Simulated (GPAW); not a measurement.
# PtS (P4_2/mmc) in GPAW: equation of state with LDA

Aim: the equation of state of PtS with LDA.

Program: GPAW 26.7.0. These are calculated values, not measurements. Logs are shortened: lines on timing, memory, paths and dates and some standing lists are left out, and cuts for length are marked. The log counts tension as positive stress, the text compression.

## Step 1: The crystal as given

The structure is tetragonal, space group P4_2/mmc (No. 131). The conventional cell has a = 3.494 Å, b = 3.494 Å, c = 6.116 Å, α = 90.00°, β = 90.00°, γ = 90.00°. Pt (site symmetry mmm) has 4 S at 2.32 Å as nearest neighbours. Around S (site symmetry -4m2) lie 4 Pt at 2.32 Å.

The cell comes from a database or a generator and needn't be the stable form of this composition.

## Step 2: Equation of state, LDA

run.py

```python
from ase import Atoms
from ase.eos import EquationOfState
from ase.io import Trajectory
from ase.units import GPa
from gpaw import GPAW, PW

atoms = Atoms(['Pt', 'Pt', 'S', 'S'],
              cell=[[3.49446173, 0.0, 0.0],
                    [0.0, 3.49446173, 0.0],
                    [0.0, 0.0, 6.11629389]],
              scaled_positions=[[0.0, 0.5, 0.0],
                                [0.5, 0.0, 0.5],
                                [0.0, 0.0, 0.25],
                                [0.0, 0.0, 0.75]],
              pbc=True)

traj = Trajectory('eos.traj', 'w')
volumes, energies = [], []
for x in [0.94, 0.96, 0.98, 1.0, 1.02, 1.04, 1.06]:
    a = atoms.copy()
    a.set_cell(atoms.cell * x**(1 / 3), scale_atoms=True)
    calc = GPAW(mode=PW(600),
                xc='LDA',
                kpts={'size': (6, 6, 4), 'gamma': True},
                occupations={'name': 'fermi-dirac', 'width': 0.05},
                nbands=39,
                convergence={'density': 1e-05, 'energy': 1e-05},
                maxiter=150,
                txt=f'eos-{x:.2f}.txt')
    a.calc = calc
    energies.append(a.get_potential_energy(force_consistent=True))
    volumes.append(a.get_volume())
    p = -a.get_stress()[:3].mean() / GPa
    calc.write(f'eos-{x:.2f}.gpw')
    traj.write(a)
    print(f'{x:.2f} {volumes[-1]:10.4f} A^3 {energies[-1]:14.6f} eV {p:9.3f} GPa', flush=True)

v0, e0, B = EquationOfState(volumes, energies, eos='birchmurnaghan').fit()
print(f'V0 = {v0:.4f} A^3, E0 = {e0:.6f} eV, B0 = {B / GPa:.2f} GPa')
```

Potentials or basis: the program's PAW data sets (release 1.2.1) made for this functional, pw.

The run is started by

```bash
$ OMP_NUM_THREADS=1 python run.py
```

The program printed:

```text
__  _  _
 | _ |_)|_||  |
 |__||  | ||/\| - 26.7.0

Input parameters:
  mode=PW(ecut=600.0),
  convergence={'density': 1e-05, 'energy': 1e-05},
  kpts=MonkhorstPack(size=(6, 6, 4), gamma=True),
  maxiter=150,
  nbands=39,
  occupations=Occupations(name='fermi-dirac', width=0.05),
  xc=XC(name='LDA')

Diagonalizing LCAO Hamiltonian
Converting LCAO to pw mode
   .-------.
  /|       |
 * |       |
 | |       |
 S |       |
 | | Pt    |
 | |       |
 S .-------.
 |Pt      /
 *-------*

Atoms  # Å, Bohr magnetons
|   | symbol |        x |        y |        z |    initial magnetic moments |
|---|--------|----------|----------|----------|-----------------------------|
| 0 |     Pt | 0.000000 | 1.723617 | 0.000000 | ( 0.0000,  0.0000,  0.0000) |
| 1 |     Pt | 1.723617 | 0.000000 | 3.016816 | ( 0.0000,  0.0000,  0.0000) |
| 2 |      S | 0.000000 | 0.000000 | 1.508408 | ( 0.0000,  0.0000,  0.0000) |
| 3 |      S | 0.000000 | 0.000000 | 4.525223 | ( 0.0000,  0.0000,  0.0000) |

Unit cell  # Å
| periodic |        x |        y |        z |  lengths |    angles |
|----------|----------|----------|----------|----------|-----------|
|      yes | 3.447233 | 0.000000 | 0.000000 | 3.447233 | 90.000000 |
|      yes | 0.000000 | 3.447233 | 0.000000 | 3.447233 | 90.000000 |
|      yes | 0.000000 | 0.000000 | 6.033631 | 6.033631 | 90.000000 |

Number of symmetries: 8
Symmetry operations  # r_c * U_cc + t_c -> r_c
|   | kind |            matrix            |
|---|------|------------------------------|
| 0 |  E   |  1, 0, 0,  0, 1, 0,  0, 0, 1 |
| 1 |  σ   |  1, 0, 0,  0, 1, 0,  0, 0,-1 |
| 2 |  σ   |  1, 0, 0,  0,-1, 0,  0, 0, 1 |
| 3 |  C2  |  1, 0, 0,  0,-1, 0,  0, 0,-1 |
| 4 |  σ   | -1, 0, 0,  0, 1, 0,  0, 0, 1 |
| 5 |  C2  | -1, 0, 0,  0, 1, 0,  0, 0,-1 |
| 6 |  C2  | -1, 0, 0,  0,-1, 0,  0, 0, 1 |
| 7 |  i   | -1, 0, 0,  0,-1, 0,  0, 0,-1 |

BZ-sampling:
  Number of BZ points: 144
  Number of IBZ points: 48

  Monkhorst-Pack size: [6, 6, 4]
  Monkhorst-Pack shift: [0.08333333333333333, 0.08333333333333333, 0.125]

K-points  # in reciprocal-cell coordinates
|     |                                coordinates |     weight |
|-----|--------------------------------------------|------------|
|   0 | (  0.00000000,   0.00000000,   0.00000000) | 0.00694444 |
|   1 | (  0.00000000,   0.00000000,   0.25000000) | 0.01388889 |
|   2 | (  0.00000000,   0.00000000,   0.50000000) | 0.00694444 |
|   3 | (  0.00000000,   0.16666667,   0.00000000) | 0.01388889 |
|   4 | (  0.00000000,   0.16666667,   0.25000000) | 0.02777778 |
|   5 | (  0.00000000,   0.16666667,   0.50000000) | 0.01388889 |
|   6 | (  0.00000000,   0.33333333,   0.00000000) | 0.01388889 |
|   7 | (  0.00000000,   0.33333333,   0.25000000) | 0.02777778 |
|   8 | (  0.00000000,   0.33333333,   0.50000000) | 0.01388889 |
|   9 | (  0.00000000,   0.50000000,   0.00000000) | 0.00694444 |
| ... |                                            |            |
|  47 | (  0.50000000,   0.50000000,   0.50000000) | 0.00694444 |

Plane wave coefficients: 2410
Cutoff: 600.0 eV

Spin-components: 1 (collinear spins)
Bands:           39
Projectors:      22
Spin-degeneracy: 2
Datatype:        complex128

Parallelization:
  kpt:    1
  domain: 1
  band:   1

Density:
  Valence electrons: 44.0
  Components: 1
  Grid points: [20 20 35]
  Charge: 0.0  # |e|

Potential:
  Grid points: [20 20 35]

species:
  Pt:
    name:    Platinum
    Z:       78.0
    valence: 16
    core:    62
    charge:  0.0  # [|e|]
    compensation charges:
      type: gauss
      rc: 0.41  # [Å]
      lmax: 2
    cutoffs:
      filter: 2.26  # [Å]
      core: 2.26  # [Å]
    projectors
    | kind |    occ | energy [eV] | rcut [Å] |
    |------|--------|-------------|----------|
    |   6s |  1.000 |      -5.930 |    1.307 |
    |   5p |  6.000 |     -56.318 |    1.371 |
    |   6p |  0.000 |      -0.962 |    1.371 |
    |   5d |  9.000 |      -6.387 |    1.307 |
    |    s |        |      21.281 |    1.307 |
    |    d |        |      20.825 |    1.307 |

    Using partial waves for Pt as LCAO basis

  S:
    name:    Sulfur
    Z:       16.0
    valence: 6
    core:    10
    charge:  0.0  # [|e|]
    compensation charges:
      type: gauss
      rc: 0.24  # [Å]
      lmax: 2
    cutoffs:
      filter: 1.77  # [Å]
      core: 1.66  # [Å]
    projectors
    | kind |    occ | energy [eV] | rcut [Å] |
    |------|--------|-------------|----------|
    |   3s |  2.000 |     -17.278 |    0.974 |
    |   3p |  4.000 |      -7.106 |    0.979 |
    |    s |        |       9.933 |    0.974 |
    |    p |        |      20.105 |    0.979 |
    |    d |        |       0.000 |    0.900 |

    Using partial waves for S as LCAO basis

Reference energy: -1021842.665624  # eV

eigensolver:
  PPCG
  Converge bands: occupied
  niter=2

density mixing:
  MSR1-Mixer
  Pratt-step length: 0.05
  Maximum mixing coefficient: 0.75
  Old densities: 10
  SVD Regularization: 0.005
  Good broyden scale: 1.0
  Trust region scale: 1.0
  Backstep threshold: 4.0
  History deletion threshold: 6.0
  Fourier metric: weight=20.0, sigma=0.015

occupation numbers:
  Fermi-Dirac:
    width: 0.0500  # eV

poisson solver:
  ecut: 4800.0  # eV

xc functional:
  name: None

convergence criteria:
- Maximum integral of absolute [dens]ity change: 1e-05 electrons / valence electron
- Maximum [total energy] change in last 3 cyles: 1e-05 eV / valence electron
- Maximum integral of absolute [eigenst]ate change: 4e-08 eV^2 / valence electron
maximum number of iterations: 150

SCF iterations
|iter     | |      energy | eigst |  dens |
|---------|-|-------------|-------|-------|
|iter:   1| |  -27.911489 | +0.67 |       |
|iter:   2| |  -28.106077 | -1.06 | -1.19 |
|iter:   3| |  -29.880274 | -0.83 | -1.20 |
|iter:   4| |  -27.074400 | -1.23 | -1.08 |
|iter:   5| |  -27.024162 | -2.76 | -1.83 |
|iter:   6| |  -27.023898 | -3.90 | -2.58 |
|iter:   7| |  -27.021675 | -4.56 | -2.69 |
|iter:   8| |  -27.021741 | -5.48 | -3.25 |
|iter:   9| |  -27.021748c| -6.36 | -3.75 |
|iter:  10| |  -27.021748c| -7.84c| -4.74 |
|iter:  11| |  -27.021749c| -7.98c| -5.07c|

Converged in 11 steps
Energy contributions relative to reference atoms: (reference = -1021842.665624)

Energy contributions:
  Kinetic:           4.636110
  Coulomb:          -6.256407
  Zero:             -1.143203
  External:          0.000000
  Xc:              -24.258177
  Entropy:          -0.000144
  Spinorbit:         0.000000
  ----------------------------
  Free energy:     -27.021821
  Extrapolated:    -27.021749

dipole moment: (-33.871902, -33.871903, -20.771910)  # |e|*Ang

Fermi level: 7.940
Eigenvalues  # (at kpt = [0.000, 0.000, 0.000])
| band index |      eig [eV] | occ [0-2] |
|------------|---------------|-----------|
|          0 |       -45.345 |     2.000 |
|        ... |               |           |
|         14 |         4.855 |     2.000 |
|         15 |         4.855 |     2.000 |
|         16 |         5.331 |     2.000 |
|         17 |         5.331 |     2.000 |
|         18 |         5.366 |     2.000 |
|         19 |         5.622 |     2.000 |
[... 8 lines left out ...]
|         28 |        15.198 |     0.000 |
|         29 |        15.198 |     0.000 |
|        ... |               |           |
|         38 |        25.104 |     0.000 |

Gap: 0.501 eV
Transition (v -> c):
  (s=0, k=45, n=21, [0.50, 0.50, 0.00]) -> (s=0, k=45, n=22, [0.50, 0.50, 0.00])
No difference between direct/indirect transitions

Stress tensor  # eV/Ang^3
|        x |        y |        z |
|----------|----------|----------|
| 0.001394 | 0.000000 | 0.000000 |
| 0.000000 | 0.001395 | 0.000000 |
| 0.000000 | 0.000000 | 0.000386 |

# Writing to eos-0.96.gpw (mode='')
```

Wall time 9.3 min (1 thread of Arm Neoverse V2, shared host); peak memory 0.64 GiB.

Results:

```
Equilibrium volume                        : 17.92 Å³/atom
Bulk modulus at fixed shape and positions : 169 GPa
Pressure derivative of the bulk modulus   : 5.2
```

Energy against volume, from the lowest point:
| volume (Å³/atom) | energy (meV/atom) |
| --- | --- |
| 17.552 | 4.08 |
| 17.925 | 0.00 |
| 18.298 | 4.13 |
| 18.672 | 15.48 |
| 19.045 | 33.18 |
| 19.419 | 56.47 |
| 19.792 | 84.62 |

Caveat: the cell was scaled at fixed shape and fractional positions, which overstates the stiffness of a crystal with free parameters, most of all of layers and chains. Spin-orbit coupling is left out, which matters for the levels of Pt.
